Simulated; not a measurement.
Crystal: GdP.

```
Gd P
1.0
     0.00000    2.86994    2.86994
     2.86994    0.00000    2.86994
     2.86994    2.86994    0.00000
Gd P
1 1
Direct
  0.00000 0.00000 0.00000
  0.50000 0.50000 0.50000
```

The cell comes from a database or a generator and needn't be the stable form of this composition.

Base run:

| Item | Value |
| --- | --- |
| Program | unnamed code |
| Functional | r2SCAN |
| Potentials or basis | all-electron LAPW, scalar-relativistic |
| Cutoff | 189 eV |
| Density cutoff | 757 eV |
| Basis error allowed | 0.001 eV/atom |
| k mesh | 8 × 8 × 8 |
| Occupations | fermi-dirac, width 0.05 eV |
| Spin | collinear spin, ferromagnetic start |
| Starting moments | [7.0, 0.0] μB |

Its results: pressure 0.1 GPa; net moment 7.00 μB per cell; site moments Gd +7.07; P -0.10 μB.

Task: After a change of settings the same cell gave: pressure -5.7 GPa; net moment 6.98 μB per cell; site moments Gd +6.99; P -0.06 μB. Which change was it?
A. functional from r2SCAN to PBEsol; k mesh from 8 × 8 × 8 to 6 × 6 × 6
B. functional from r2SCAN to LDA
C. functional from r2SCAN to PBEsol; hubbard terms from none to Gd f U = 8 eV
D. functional from r2SCAN to PBEsol

Result: B.

Caveats: an open f shell can end in a state above the lowest; a cell with one magnetic atom can't hold antiferromagnetic order, which such compounds often take.

Not every run made on this cell is shown here.

Run times: 8 timed runs behind this (inputs of 2 atoms) took 4.5 to 25 s of wall time each (median 13 s), on 2 threads of various AMD EPYC and Arm Neoverse processors. For example: PBEsol band structure, 4.5 s; PBEsol single point, 10 s; LDA band structure, 13 s; r2SCAN band structure, 25 s. Each time covers all that its run computed. The hosts were shared, and the program was a development build.
